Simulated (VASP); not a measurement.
Cu2WS4 in VASP: convergence with ENCUT

Input of the first run (ENCUT 200 eV); the others differ in this setting and in those tied to it:

INCAR

```
SYSTEM = Cu2WS4
  ALGO = Normal
  EDIFF = 1E-6
  ENCUT = 200
  GGA = PE
  ISIF = 2
  ISMEAR = 0
  LASPH = .True.
  LCHARG = .False.
  LREAL = .False.
  LWAVE = .False.
  NELM = 60
  PREC = Accurate
  SIGMA = 0.02
```

KPOINTS

```
k-points
0
Gamma
  4 4 4
  0 0 0
```

File POSCAR:

```
Cu2WS4
1.0
    5.4140086600      0.0000000000      0.0000000000
    0.0000000000      5.4140086600      0.0000000000
    0.0000000000      0.0000000000      5.4839285900
W Cu S
1 2 4
Direct
   -0.0005820000      0.0000940000      0.0000970000
    0.4978110000     -0.0012260000      0.0006520000
   -0.0028230000      0.5001790000      0.0010980000
    0.7665290000      0.2413760000      0.2373780000
    0.2358090000      0.2370390000      0.7629940000
    0.7647070000      0.7650330000      0.7627950000
    0.2356920000      0.7617810000      0.2325550000
```

Potentials or basis: VASP PAW PBE potentials, release 64 (W_sv, Cu, S).

Run with:

```console
$ cat potpaw_PBE.64/W_sv/POTCAR potpaw_PBE.64/Cu/POTCAR potpaw_PBE.64/S/POTCAR > POTCAR
$ mpirun -np 1 vasp_std > vasp.out
```

The cell isn't the ideal one: atoms moved at random, drawn with an rms of 0.02 Å.

The cell comes from a database or a generator and needn't be the stable form of this composition.

Hardware: 1 thread of Intel(R) Xeon(R) Platinum 8488C (Sapphire Rapids), on a shared host.

```
 ENCUT  energy less the tightest run, at zero smearing (meV/atom)  largest force (eV/Å)  gap on the mesh (eV)  SCF cycles  CPU time (s)  peak memory (GiB)
200 eV                                                     533.26                 0.516                 1.433          19            47               0.18
250 eV                                                      42.30                 0.658                 1.410          17            50               0.19
300 eV                                                       2.60                 0.636                 1.406          17            59               0.22
350 eV                                                      -1.05                 0.628                 1.404          17            94               0.26
400 eV                                                      -0.03                 0.628                 1.404          17            97               0.28
450 eV                                                       0.50                 0.627                 1.404          17           140               0.32
500 eV                                                       0.31                 0.627                 1.404          17           150               0.35
600 eV                                                       0.00                 0.626                 1.404          17           220               0.45
800 eV                                                       0.00                 0.628                 1.405          17           320                0.6
```

Against the tightest run, the energy stays within 1 meV/atom from 400 eV on; the largest force stays within 0.005 eV/Å from 350 eV on; the gap on the mesh stays within 0.01 eV from 250 eV on. The tightest run that finished is the yardstick and may itself not be fully converged.

Caveat, for the tightest run too: spin-orbit coupling is left out, which moves the levels of the heavy elements.
